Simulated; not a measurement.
**Hf₃N₂ at several levels of theory**

Method: DFT PBE, plane waves, PAW. The atoms stay where they are, in a cell that isn't relaxed at these levels; pressure is positive in compression. “Off” is scalar-relativistic.

```cif
data_structure
_symmetry_space_group_name_H-M 'P 1'
_symmetry_Int_Tables_number 1
_cell_length_a 7.9717
_cell_length_b 7.9717
_cell_length_c 7.9717
_cell_angle_alpha 23.148
_cell_angle_beta 23.148
_cell_angle_gamma 23.148
_cell_volume 68.72
loop_
_atom_site_label
_atom_site_type_symbol
_atom_site_fract_x
_atom_site_fract_y
_atom_site_fract_z
_atom_site_occupancy
Hf1 Hf 0.77942 0.77942 0.77942 1
Hf2 Hf 0.22058 0.22058 0.22058 1
Hf3 Hf 0.00000 0.00000 0.00000 1
N1 N 0.61192 0.61192 0.61192 1
N2 N 0.38808 0.38808 0.38808 1
```

- plane-wave cutoff: 420 eV
- Γ-centred k-mesh: 12×12×12
- occupation rule: Gaussian smearing, 0.1 eV

```csv
spin–orbit coupling,gap on mesh (eV),P (GPa),largest force (eV/Å)
off,metal,5.0,0.182
on,metal,4.5,0.204
```

Wall time of the runs with 5 atoms in the input: PBE single point, 50 s on one thread of Arm Neoverse V2; PBE single point with spin-orbit coupling, 6.7 min on one thread of Intel Xeon at 2.7 GHz. Each time covers all that its run computed. The hosts were shared, so the times are rough. The program was a development build.
